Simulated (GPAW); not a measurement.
Runs of GPAW 26.7.0 on WO3. It takes space group Pm-3m (No. 221, cubic). Conventional cell: a = 3.806 Å, b = 3.806 Å, c = 3.806 Å, α = 90.00°, β = 90.00°, γ = 90.00°. W (site symmetry m-3m) has 6 O at 1.90 Å as nearest neighbours. O (site symmetry 4/mmm) is surrounded by 2 W at 1.90 Å. The cell comes from a database or a generator and needn't be the stable form of this composition.

```tsv
task	level	potentials or basis	k mesh	cutoff (eV)	smearing	maxiter	convergence	response ecut	response k mesh	response bands	gap on the mesh (eV)	pressure (GPa)
single point	LDA	the program's PAW data sets (release 1.2.1) made for this functional, pw	6 × 6 × 6	600	fermi-dirac 0.05 eV	120	default	-	-	-	0.50	-13.3
single point	PBEsol	PAW data sets generated in the run's folder for this functional, pw	7 × 7 × 7	800	fermi-dirac 0.05 eV	150	-	-	-	-	0.60	-1.8
dielectric tensor	LDA	the program's PAW data sets (release 1.2.1) made for this functional, pw	6 × 6 × 6	600	fermi-dirac 0.001 eV	150	-	80 eV	16 × 16 × 16	56	0.49	-
band structure	PBEsol	PAW data sets generated in the run's folder for this functional, pw	7 × 7 × 7	800	fermi-dirac 0.05 eV	150	-	-	-	-	0.60	-1.8
band structure	LDA	the program's PAW data sets (release 1.2.1) made for this functional, pw	7 × 7 × 7	800	fermi-dirac 0.05 eV	150	-	-	-	-	(a)	(b)
```

Alike in all rows: no spin polarisation; cell as given.

Task: Estimate the missing entries.

Result: (a) 0.56; (b) -8.2.

Caveats: spin-orbit coupling is left out, which moves the levels of the heavy elements; the cutoff is short for stress and forces, so pressures can be off by a GPa or more (some runs); an odd mesh through Γ misses points on the zone boundary, where band edges often lie (some runs); the gap is small at this level, which inflates the dielectric constant (some runs); the long-wavelength limit can be off by several per cent where d states take part (some runs).

A k mesh can miss the band edges, and the runs leave out spin-orbit coupling on W.

Runs at the PBE level aren't shown here.

Time and hardware: 5 timed runs behind this (inputs of 4 atoms) needed 17 s to 6.1 min of wall time each (median 54 s), on one thread of Intel Xeon 6975P-C (Granite Rapids) or Intel Xeon at 2.5 GHz (Skylake/Cascade Lake). For example: PBEsol single point, 17 s; LDA single point, 44 s; LDA band structure, 54 s; PBEsol band structure, 56 s. The times give a sense of scale, and aren't a controlled comparison. The hosts were shared, so the times are rough.
